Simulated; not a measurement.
## Equation of state of BaCd

```xyz
2
Lattice="4.2520 0.0000 0.0000 0.0000 4.2520 0.0000 0.0000 0.0000 4.2520" Properties=species:S:1:pos:R:3 pbc="T T T"
Ba    0.0000    0.0000    0.0000
Cd    2.1260    2.1260    2.1260
```

Structure from Materials Project entry mp-527 (possibly hypothetical), not relaxed further.

Spin–orbit coupling is left out, though it moves levels of the heavy atoms by tenths of an eV or more.

All numbers are computed: DFT, PBEsol, all-electron LAPW, scalar-relativistic; DFT, PBEsol, PAW with the program's default frozen-core files, scalar-relativistic.

For LAPW: a Γ-centred 9×9×9 k mesh, Fermi–Dirac smearing of 0.08 eV, basis error target 1 meV/atom, no spin polarisation. PAW takes a cutoff of 420 eV at this cell (files made with PBE, cores remade for this functional). The runs share mesh, smearing and spin set-up. Plane-wave (PAW) pressures include the program's estimate of the Pulay term.

The cell above is scaled evenly, with fractional coordinates and shape held.

```
V/V(cell)  V (Å³/atom)  P, LAPW (GPa)  P, PAW (GPa)  free energy over the lowest listed, PAW (meV/atom)
   0.9405       36.149          -0.34         -0.34                                                 0.0
   0.9800       37.668          -1.19         -1.19                                                 7.4
   1.0000       38.436          -1.55         -1.55                                                14.0
   1.0200       39.205          -1.87         -1.87                                                22.3
   1.0600       40.742          -2.41         -2.41                                                42.9
```

Run times: 10 timed runs behind this (inputs of 2 atoms) took 4.6 to 15 s of wall time each (median 7.3 s), on one thread (processor not recorded). Launch command: `dft run input.yaml --threads 1 --pin off --max-ram 2048MiB --backend cpu --events-out ev --progress --plain --runs-dir out`. The program was a development build.
